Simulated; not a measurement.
Structure from Materials Project entry mp-2578 (possibly hypothetical), not relaxed further.

An input for NiTe2 and the output that it gave: DFT, r2SCAN, all-electron LAPW, scalar-relativistic.

Command: `dft run input.yaml --threads 1 --pin off --max-ram 4096MiB --backend cpu --events-out ev --progress --plain --runs-dir out` The run took 2.7 min on 1 thread of Arm Neoverse V1, with other jobs on the host.

```yaml
crystal:
  lattice:
    - [3.8674147845, 0.0, 0.0]
    - [-1.9337073922, 3.3492794503, 0.0]
    - [0.0, 0.0, 5.36184831]
  atoms:
    - { symbol: Ni, position: [0.0, 0.0, 0.0] }
    - { symbol: Te, position: [0.3333333333, 0.6666666667, 0.24191675] }
    - { symbol: Te, position: [0.6666666667, 0.3333333333, 0.75808325] }
kpoints:
  mp_grid: { grid: [12, 12, 8] }
  band_path:
    path:
      - [0.0, 0.0, 0.0]
      - [0.5, 0.0, 0.0]
      - [0.3333333333, 0.3333333333, 0.0]
      - [0.0, 0.0, 0.0]
      - [0.0, 0.0, 0.5]
      - [0.5, 0.0, 0.5]
      - [0.3333333333, 0.3333333333, 0.5]
      - [0.0, 0.0, 0.5]
      - [0.5, 0.0, 0.5]
    npoints: 14
scf:
  occupations: { method: fermi_dirac, width: 0.03 }
hamiltonian:
  xc: r2scan
  pseudopotentials: { kind: all_electron, lapw: { basis_error: 0.001 } }
output:
  forces: true
  stress: true
  eigenvalues: true
  populations: true
  dos: { projected: true, de: 0.2, e_range: [-14, 8] }
```

Output:

```
Ni: projections on atomic orbitals take those of the free atom 1s2 2s2 2p6 3s2 3p6 3d8 4s2, of charge +0.00 (hamiltonian.pseudopotentials.projection_atoms)
Te: projections on atomic orbitals take those of the free atom 1s2 2s2 2p6 3s2 3p6 3d10 4s2 4p6 4d10 5s2 5p4, of charge +0.00 (hamiltonian.pseudopotentials.projection_atoms)
LAPW: plane waves up to 8.802 Å⁻¹, error target 1.0e-3 eV per atom; small_component_spin mean_spin; Ni in spheres of 1.271 Å, 18 of its electrons in bands, Dirac shells []; Te in spheres of 1.311 Å, 24 of its electrons in bands, Dirac shells []
Engine: dft
Pseudopotentials: kind: all_electron
Pseudopotential: Ni, LAPW, valence charge 18, Koelling and Harmon's equation, gaussian nucleus
Pseudopotential: Te, LAPW, valence charge 24, Koelling and Harmon's equation, gaussian nucleus
Functional definition: r2SCAN
  parameter k0 = 0.174
  parameter k1 = 0.065
  parameter a1 = 4.9479
  exchange = r2scan_x(k0 = k0, k1 = k1, a1 = a1)
  correlation = r2scan_c
Crystal: 3 atoms, lattice volume = 69.452 Å³
Basis set: ecut = 295.19509963507386 eV, 795 PW (Γ), exchange–correlation at level 3
Bands: 40, of which v1, the nominal top of the filled ones, is band 33 counted from 1 (32 counted from 0)
Symmetry: 12 space group operations
Space group: P-3m1 (ITA 164), of the structure as read, at distance tolerance 4.1e-5 Å
k-points: 131 of 1152
Non-local potential: Ni, projectors of the file, none
Non-local potential: Te, projectors of the file, none
Initial density: superposition of atomic densities (chi_scale 0.1, normalization cell, long waves kept (reshape's long-wave potential 0.01 eV rms))
Initial wavefunctions: plane waves of lowest kinetic energy (no species holds an atomic orbital)
Functional: x = r2scan, c = r2scan; τ floored in thin density (d = 2e-4 eV/Å³)
iter 1 solved again at ethr=9.96e-3 eV; its pass at ethr=1.00e-1 eV (dr2=6.57e0 eV) is discarded
SCF iter   1: F=—  HF=-411211.645606 eV  |F-HF|=—  |Δ(HF+E_count)|=         —  Δρ=5.84e-2  dr2=6.57e0  dr2_τ=9.38e0  ethr=9.96e-3  ⟨swp⟩=2.0  Hψ=33379  notcnv=0
preconditioner: auto → LDOS  [metal: Δε(μ)=0.008 eV  Ē_g=10.900 eV  σ=0.030 eV  W_gap=0.07  n_scr=22 (ndim 8)  ℏωp=20.9 eV  f_vac=0.022  D(μ)=1.18/eV (n_scr^D=2)  β→1.0]
SCF iter   2: F=—  HF=-411217.960599 eV  |F-HF|=—  |Δ(HF+E_count)|=    6.31e0  Δρ=1.13e-1  dr2=2.06e1  dr2_τ=1.30e2  ethr=9.95e-3  ⟨swp⟩=3.0  Hψ=16617  notcnv=0  recentre
preconditioner: auto → Resta (q_TF=auto, 2.705 Å⁻¹)  ε∞=5.7  [insulator: Δε(μ)=0.515 eV  Ē_g=9.606 eV  σ=0.030 eV  W_gap=1.00  n_scr=22 (ndim 8)  ℏωp=20.9 eV  f_vac=0.038  D(μ)=0.00/eV (n_scr^D=0)  ε∞_Penn≈5.7  β→0.5]
SCF iter   3: F=—  HF=-411209.911207 eV  |F-HF|=—  |Δ(HF+E_count)|=    8.05e0  Δρ=3.39e-2  dr2=2.15e0  dr2_τ=1.33e0  ethr=9.95e-3  ⟨swp⟩=3.0  Hψ=14769  notcnv=0
iter 4 solved again at ethr=3.10e-5 eV; its pass at ethr=3.25e-3 eV (dr2=2.05e-2 eV) is discarded
SCF iter   4: F=—  HF=-411209.416381 eV  |F-HF|=—  |Δ(HF+E_count)|=   4.95e-1  Δρ=6.01e-3  dr2=2.05e-2  dr2_τ=1.53e0  ethr=3.10e-5  ⟨swp⟩=2.1  Hψ=26458  notcnv=0  defer=1
SCF iter   5: F=—  HF=-411209.400495 eV  |F-HF|=—  |Δ(HF+E_count)|=         —  Δρ=3.21e-3  dr2=1.48e-2  dr2_τ=8.28e-2  ethr=3.10e-5  ⟨swp⟩=3.0  Hψ=16617  notcnv=0
the basis was enlarged: its passes take 2.1 MiB over the memory plan, 1 of 1 planned eigensolver slots
SCF iter   6: F=—  HF=-411209.397748 eV  |F-HF|=—  |Δ(HF+E_count)|=   2.75e-3  Δρ=8.40e-4  dr2=1.05e-3  dr2_τ=2.82e-3  ethr=2.24e-5  ⟨swp⟩=2.0  Hψ=14999  notcnv=0
SCF iter   7: F=—  HF=-411209.398004 eV  |F-HF|=—  |Δ(HF+E_count)|=   2.55e-4  Δρ=4.81e-4  dr2=3.80e-4  dr2_τ=9.58e-4  ethr=1.59e-6  ⟨swp⟩=2.0  Hψ=14465  notcnv=0
SCF iter   8: F=—  HF=-411209.397985 eV  |F-HF|=—  |Δ(HF+E_count)|=   1.81e-5  Δρ=2.14e-4  dr2=5.80e-5  dr2_τ=3.74e-4  ethr=5.76e-7  ⟨swp⟩=2.0  Hψ=14432  notcnv=0
SCF iter   9: F=—  HF=-411209.397970 eV  |F-HF|=—  |Δ(HF+E_count)|=   1.59e-5  Δρ=4.52e-5  dr2=1.77e-6  dr2_τ=6.44e-6  ethr=8.79e-8  ⟨swp⟩=2.0  Hψ=14430  notcnv=0
SCF iter  10: F=—  HF=-411209.397970 eV  |F-HF|=—  |Δ(HF+E_count)|=   1.10e-7  Δρ=1.38e-5  dr2=1.64e-7  dr2_τ=1.05e-7  ethr=2.68e-9  ⟨swp⟩=2.4  Hψ=14503  notcnv=0
SCF iter  11: F=-411209.397970 eV  HF=-411209.397970 eV  |F-HF|=8.57e-8  |Δ(HF+E_count)|=   8.59e-8  Δρ=4.79e-6  dr2=3.52e-8  dr2_τ=7.53e-8  ethr=2.49e-10  ⟨swp⟩=3.0  Hψ=14807  notcnv=0
SCF 1 converged in 11 iterations: F = -411209.397970 eV  dr2 = 3.52e-8
NSCF: frozen V_eff on 113 k-points
SCF converged after 11 iterations
Free energy (F): -411209.397970 eV
Harris-Foulkes:  -411209.397970 eV  (|F-HF|=8.57e-8)
Internal energy: -411209.391531 eV  (E = F + TS)
E sigma→0 (E₀):  -411209.394751 eV
Entropy (-TS):   -0.006438 eV (-2.146 meV/atom)
Fermi energy:    13.939856 eV
--- Per-component energies (eV) ---
  E_band       = -2569.290831
  E_kinetic    = 432583.933902
  E_xc         = -11374.050567
  E_electrostatic = -832419.274867  (all electrons and nuclei)
  E_smearing   = -0.006438  (= −TS)
  E_closure    = 0.000000  (closes the sum)
  Σ components = -411209.397970   (vs F -411209.397970, Δ=0.00e0)
  Basis errors (estimates in eV, not in F): energy 5.8e-4 per atom: plane waves 5.3e-4 (2.9e-4 summed), levels above the bands 2.3e-120, relativity 1.8e-7, radial functions 4.1e-5, core shells 5.8e-8; eigenvalues (radial functions only) 1.3e-6; not estimated: angular momenta, meshes, grids; target (lapw.basis_error) 1.0e-3; muffin-tin radii Ni 1.271 Å, Te 1.311 Å
--- Forces (eV/Å), atoms counted from 1 ---
  atom   1  Ni     0.00000000    -0.00000000     0.00000000
  atom   2  Te     0.00000000     0.00000000    -0.01082802
  atom   3  Te     0.00000000    -0.00000000     0.01082802
  max |Σ_I F_I| component: 4.63e-18 eV/Å
--- Stress (GPa, compression-positive) ---
       -0.026461      -0.000000      -0.000000
       -0.000000      -0.026461      -0.000000
       -0.000000       0.000000       0.480053
  P = ⅓ Tr σ = 0.1424 GPa (1.424 kbar)
--- Band table (eV; the first three rows and the last of 131) ---
  k-point 0: bands = ["-150.0222", "-150.0221", "-98.9305", "-98.9301", "-98.8932", "-98.8932", "-98.8931", "-98.8931", "-93.3987", "-52.3430", "-52.3430", "-52.2697", "-24.2785", "-24.2785", "-24.2750", "-24.2726", "-24.2573", "-24.2573", "-24.2372", "-24.2372", "-24.2341", "-24.2341", "-0.3881", "3.0441", "7.6424", "10.0492", "10.0492", "11.5045", "11.5045", "11.9944", "14.0644", "14.0644", "14.9012", "14.9012", "16.1118", "18.0465", "19.9112", "20.6056", "20.6056", "23.9013"]
  k-point 1: bands = ["-150.0222", "-150.0221", "-98.9305", "-98.9301", "-98.8932", "-98.8932", "-98.8931", "-98.8931", "-93.3987", "-52.3430", "-52.3430", "-52.2697", "-24.2778", "-24.2778", "-24.2750", "-24.2726", "-24.2583", "-24.2583", "-24.2374", "-24.2374", "-24.2335", "-24.2335", "-0.3219", "2.8088", "7.9919", "10.0623", "10.0623", "11.5022", "11.5022", "11.9993", "13.9710", "13.9710", "15.0148", "15.0148", "15.7238", "18.1187", "20.0365", "20.4175", "20.4175", "23.3887"]
  k-point 2: bands = ["-150.0222", "-150.0221", "-98.9304", "-98.9301", "-98.8932", "-98.8932", "-98.8931", "-98.8931", "-93.3987", "-52.3430", "-52.3430", "-52.2697", "-24.2759", "-24.2759", "-24.2749", "-24.2726", "-24.2611", "-24.2611", "-24.2376", "-24.2376", "-24.2324", "-24.2324", "-0.1325", "2.2790", "8.8484", "10.0946", "10.0946", "11.4968", "11.4968", "12.0167", "13.7965", "13.7965", "14.7775", "15.2420", "15.2420", "18.3521", "20.0428", "20.0428", "20.2527", "22.6728"]
  k-point 130: bands = ["-150.0221", "-150.0221", "-98.9303", "-98.9303", "-98.8932", "-98.8932", "-98.8932", "-98.8931", "-93.3987", "-52.3434", "-52.3434", "-52.2696", "-24.2788", "-24.2788", "-24.2736", "-24.2645", "-24.2596", "-24.2596", "-24.2344", "-24.2319", "-24.2319", "-24.2297", "2.3774", "2.3774", "8.3102", "8.3102", "8.3870", "10.0495", "11.2741", "11.2741", "11.6118", "11.9027", "11.9027", "15.9299", "15.9299", "21.1109", "21.1109", "21.3320", "21.9297", "23.0734"]
--- Löwdin populations: 3 sites ---
  site symbol       q [e]
     0     Ni     27.4811
     1     Te     52.1072
     2     Te     52.1072
  spilling = 0.002307 (of n_electrons = 132.000000)
```

Spin polarisation is left out, and whether a magnetic state lies lower isn't shown here.
